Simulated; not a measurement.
Input and command of a calculation (plane waves; scalar-relativistic PAW potentials unless the input names others):

```yaml
crystal:
  lattice:
    - [-3.900591244, 5.6997030708, 6.9573745371]
    - [3.900591244, -5.6997030708, 6.9573745371]
    - [3.900591244, 5.6997030708, -6.9573745371]
  atoms:
    - { symbol: Sn, position: [0.8553753848, 0.8146268897, 0.0407484951] }
    - { symbol: Sn, position: [0.7261216053, 0.1853731103, 0.5407484951] }
    - { symbol: Sn, position: [0.1446246152, 0.1853731103, 0.9592515049] }
    - { symbol: Sn, position: [0.2738783947, 0.8146268897, 0.4592515049] }
    - { symbol: Se, position: [0.1417684209, 0.8917684209, 0.25] }
    - { symbol: Se, position: [0.8582315791, 0.1082315791, 0.75] }
    - { symbol: Se, position: [0.6652723109, 0.5, 0.6652723109] }
    - { symbol: Se, position: [0.3347276891, 0.0, 0.8347276891] }
    - { symbol: Se, position: [0.3347276891, 0.5, 0.3347276891] }
    - { symbol: Se, position: [0.6652723109, 0.0, 0.1652723109] }
    - { symbol: Se, position: [0.0, 0.0, 0.0] }
    - { symbol: Se, position: [0.5, 0.0, 0.5] }
basis:
  ecutwfc: 420
kpoints:
  mp_grid: { grid: [6, 6, 6] }
hamiltonian:
  xc: pbe
scf:
  occupations: { method: gaussian, width: 0.1 }
  max_iter: 80
output:
  forces: true
  eigenvalues: true
  stress: true
magnetization:
  spin_polarized: "yes please"
```

```bash
dft run input.yaml --threads 2 --pin off --max-ram 5120MiB --backend cpu --events-out ev --progress --plain --runs-dir out
```

Question: What is wrong with this input?

Answer: The program refuses it, because of a value of the wrong type (magnetization.spin_polarized: not typed → "yes please"). Without that key it is accepted.

Abridged log:
```
Error: YAML parse error: error: line 33 column 19: invalid boolean (strict mode expects true/false)
  --> <input>:33:19
   |
31 |   stress: true
32 | magnetization:
33 |   spin_polarized: "yes please"
   |                   ^ invalid boolean (strict mode expects true/false)
```